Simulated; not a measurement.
Input, command and steps of a relaxation.

```yaml
crystal:
  lattice:
    - [0.0, 3.9413435, 3.9413435]
    - [3.9413435, 0.0, 3.9413435]
    - [3.9413435, 3.9413435, 0.0]
  atoms:
    - { symbol: Sr, position: [0.75, 0.75, 0.75] }
    - { symbol: Sr, position: [0.25, 0.25, 0.25] }
    - { symbol: Ti, position: [0.5, 0.5, 0.5] }
    - { symbol: Fe, position: [0.0, 0.0, 0.0], spin: 3.09 }
    - { symbol: O, position: [0.748715, 0.748715, 0.251285] }
    - { symbol: O, position: [0.251285, 0.748715, 0.251285] }
    - { symbol: O, position: [0.748715, 0.251285, 0.251285] }
    - { symbol: O, position: [0.251285, 0.251285, 0.748715] }
    - { symbol: O, position: [0.748715, 0.251285, 0.748715] }
    - { symbol: O, position: [0.251285, 0.748715, 0.748715] }
basis:
  ecutwfc: 420
kpoints:
  mp_grid: { grid: [4, 4, 4] }
hamiltonian:
  xc: pbe
scf:
  occupations: { method: gaussian, width: 0.1 }
  lower_state_search: "off"
output:
  forces: true
  stress: true
  eigenvalues: true
  populations: true
magnetization:
  spin_polarized: true
relax:
  adjacent_minimum: "off"
  f_tol: 0.04
  max_steps: 70
  cell: { stress_tol: 0.4 }
```

```bash
dft run input.yaml --threads 1 --pin off --max-ram 2560MiB --backend cpu --events-out ev --progress --plain --runs-dir out
```

Method: DFT PBE, scalar-relativistic, plane waves, PAW.

Of 8 frames 8 are shown, positions in Å and forces in eV/Å; the SCF threshold varies from step to step. Steps run on the plane waves of an earlier cell, with a Pulay correction in the pressure. The basis is chosen afresh for the last frame, the zero of the energies, and at times for earlier ones too; energy and pressure step there, also at an unchanged geometry. The mark taken_back stands on steps that the optimiser undid.

```xyz
10
Lattice="0.0000 3.9413 3.9413 3.9413 0.0000 3.9413 3.9413 3.9413 0.0000" Properties=species:S:1:pos:R:3:forces:R:3 pbc="T T T" step=1 free_energy_over_end_meV_per_atom=35.52 pressure_GPa=-5.64
Sr    5.9120    5.9120    5.9120    0.0000    0.0000    0.0000
Sr    1.9707    1.9707    1.9707    0.0000    0.0000    0.0000
Ti    3.9413    3.9413    3.9413    0.0000    0.0000    0.0000
Fe    0.0000    0.0000    0.0000    0.0000    0.0000    0.0000
O     3.9413    3.9413    5.9019    0.0000    0.0000    0.7937
O     3.9413    1.9808    3.9413    0.0000   -0.7937    0.0000
O     1.9808    3.9413    3.9413   -0.7937    0.0000    0.0000
O     3.9413    3.9413    1.9808    0.0000    0.0000   -0.7937
O     3.9413    5.9019    3.9413    0.0000    0.7937    0.0000
O     5.9019    3.9413    3.9413    0.7937    0.0000    0.0000
10
Lattice="0.0000 3.8999 3.8999 3.8999 0.0000 3.8999 3.8999 3.8999 0.0000" Properties=species:S:1:pos:R:3:forces:R:3 pbc="T T T" step=2 free_energy_over_end_meV_per_atom=11.67 pressure_GPa=-3.89
Sr    5.8498    5.8498    5.8498    0.0000    0.0000    0.0000
Sr    1.9499    1.9499    1.9499    0.0000    0.0000    0.0000
Ti    3.8999    3.8999    3.8999    0.0000    0.0000    0.0000
Fe    0.0000    0.0000    0.0000    0.0000    0.0000    0.0000
O     3.8999    3.8999    5.8570    0.0000    0.0000    0.7531
O     3.8999    1.9427    3.8999    0.0000   -0.7531    0.0000
O     1.9427    3.8999    3.8999   -0.7531    0.0000    0.0000
O     3.8999    3.8999    1.9427    0.0000    0.0000   -0.7531
O     3.8999    5.8570    3.8999    0.0000    0.7531    0.0000
O     5.8570    3.8999    3.8999    0.7531    0.0000    0.0000
10
Lattice="0.0000 3.7631 3.7631 3.7631 0.0000 3.7631 3.7631 3.7631 0.0000" Properties=species:S:1:pos:R:3:forces:R:3 pbc="T T T" step=3 free_energy_over_end_meV_per_atom=64.72 pressure_GPa=16.47 taken_back
Sr    5.6447    5.6447    5.6447    0.0000    0.0000    0.0000
Sr    1.8816    1.8816    1.8816    0.0000    0.0000    0.0000
Ti    3.7631    3.7631    3.7631    0.0000    0.0000    0.0000
Fe    0.0000    0.0000    0.0000    0.0000    0.0000    0.0000
O     3.7631    3.7631    5.7308    0.0000    0.0000   -2.1297
O     3.7631    1.7954    3.7631    0.0000    2.1297    0.0000
O     1.7954    3.7631    3.7631    2.1297    0.0000    0.0000
O     3.7631    3.7631    1.7954    0.0000    0.0000    2.1297
O     3.7631    5.7308    3.7631    0.0000   -2.1297    0.0000
O     5.7308    3.7631    3.7631   -2.1297    0.0000    0.0000
10
Lattice="0.0000 3.8721 3.8721 3.8721 0.0000 3.8721 3.8721 3.8721 0.0000" Properties=species:S:1:pos:R:3:forces:R:3 pbc="T T T" step=4 free_energy_over_end_meV_per_atom=-0.58 pressure_GPa=-1.54
Sr    5.8082    5.8082    5.8082    0.0000    0.0000    0.0000
Sr    1.9361    1.9361    1.9361    0.0000    0.0000    0.0000
Ti    3.8721    3.8721    3.8721    0.0000    0.0000    0.0000
Fe    0.0000    0.0000    0.0000    0.0000    0.0000    0.0000
O     3.8721    3.8721    5.8372    0.0000    0.0000    0.2146
O     3.8721    1.9071    3.8721    0.0000   -0.2146    0.0000
O     1.9071    3.8721    3.8721   -0.2146    0.0000    0.0000
O     3.8721    3.8721    1.9071    0.0000    0.0000   -0.2146
O     3.8721    5.8372    3.8721    0.0000    0.2146    0.0000
O     5.8372    3.8721    3.8721    0.2146    0.0000    0.0000
10
Lattice="0.0000 3.8614 3.8614 3.8614 0.0000 3.8614 3.8614 3.8614 0.0000" Properties=species:S:1:pos:R:3:forces:R:3 pbc="T T T" step=5 free_energy_over_end_meV_per_atom=-1.91 pressure_GPa=-0.20
Sr    5.7921    5.7921    5.7921    0.0000    0.0000    0.0000
Sr    1.9307    1.9307    1.9307    0.0000    0.0000    0.0000
Ti    3.8614    3.8614    3.8614    0.0000    0.0000    0.0000
Fe    0.0000    0.0000    0.0000    0.0000    0.0000    0.0000
O     3.8614    3.8614    5.8283    0.0000    0.0000   -0.0126
O     3.8614    1.8946    3.8614    0.0000    0.0126    0.0000
O     1.8946    3.8614    3.8614    0.0126    0.0000    0.0000
O     3.8614    3.8614    1.8946    0.0000    0.0000    0.0126
O     3.8614    5.8283    3.8614    0.0000   -0.0126    0.0000
O     5.8283    3.8614    3.8614   -0.0126    0.0000    0.0000
10
Lattice="0.0000 3.8614 3.8614 3.8614 0.0000 3.8614 3.8614 3.8614 0.0000" Properties=species:S:1:pos:R:3:forces:R:3 pbc="T T T" step=6 free_energy_over_end_meV_per_atom=0.04 pressure_GPa=-0.50
Sr    5.7921    5.7921    5.7921    0.0000    0.0000    0.0000
Sr    1.9307    1.9307    1.9307    0.0000    0.0000    0.0000
Ti    3.8614    3.8614    3.8614    0.0000    0.0000    0.0000
Fe    0.0000    0.0000    0.0000    0.0000    0.0000    0.0000
O     3.8614    3.8614    5.8283    0.0000    0.0000   -0.0137
O     3.8614    1.8946    3.8614    0.0000    0.0137    0.0000
O     1.8946    3.8614    3.8614    0.0137    0.0000    0.0000
O     3.8614    3.8614    1.8946    0.0000    0.0000    0.0137
O     3.8614    5.8283    3.8614    0.0000   -0.0137    0.0000
O     5.8283    3.8614    3.8614   -0.0137    0.0000    0.0000
10
Lattice="0.0000 3.8583 3.8583 3.8583 0.0000 3.8583 3.8583 3.8583 0.0000" Properties=species:S:1:pos:R:3:forces:R:3 pbc="T T T" step=7 free_energy_over_end_meV_per_atom=-0.12 pressure_GPa=-0.07
Sr    5.7875    5.7875    5.7875    0.0000    0.0000    0.0000
Sr    1.9292    1.9292    1.9292    0.0000    0.0000    0.0000
Ti    3.8583    3.8583    3.8583    0.0000    0.0000    0.0000
Fe    0.0000    0.0000    0.0000    0.0000    0.0000    0.0000
O     3.8583    3.8583    5.8234    0.0000    0.0000   -0.0069
O     3.8583    1.8932    3.8583    0.0000    0.0069    0.0000
O     1.8932    3.8583    3.8583    0.0069    0.0000    0.0000
O     3.8583    3.8583    1.8932    0.0000    0.0000    0.0069
O     3.8583    5.8234    3.8583    0.0000   -0.0069    0.0000
O     5.8234    3.8583    3.8583   -0.0069    0.0000    0.0000
10
Lattice="0.0000 3.8583 3.8583 3.8583 0.0000 3.8583 3.8583 3.8583 0.0000" Properties=species:S:1:pos:R:3:forces:R:3 pbc="T T T" step=8 free_energy_over_end_meV_per_atom=0.00 pressure_GPa=-0.08
Sr    5.7875    5.7875    5.7875    0.0000    0.0000    0.0000
Sr    1.9292    1.9292    1.9292    0.0000    0.0000    0.0000
Ti    3.8583    3.8583    3.8583    0.0000    0.0000    0.0000
Fe    0.0000    0.0000    0.0000    0.0000    0.0000    0.0000
O     3.8583    3.8583    5.8234    0.0000    0.0000   -0.0069
O     3.8583    1.8932    3.8583    0.0000    0.0069    0.0000
O     1.8932    3.8583    3.8583    0.0069    0.0000    0.0000
O     3.8583    3.8583    1.8932    0.0000    0.0000    0.0069
O     3.8583    5.8234    3.8583    0.0000   -0.0069    0.0000
O     5.8234    3.8583    3.8583   -0.0069    0.0000    0.0000
```

Time: 75 s on 1 thread of Arm Neoverse V2, with other jobs on the host, peak memory 0.49 GiB.

The state reached may not be the lowest one. The k mesh is coarse. The cell holds one magnetic atom, so it can only be ferromagnetic; an antiferromagnetic order may lie lower.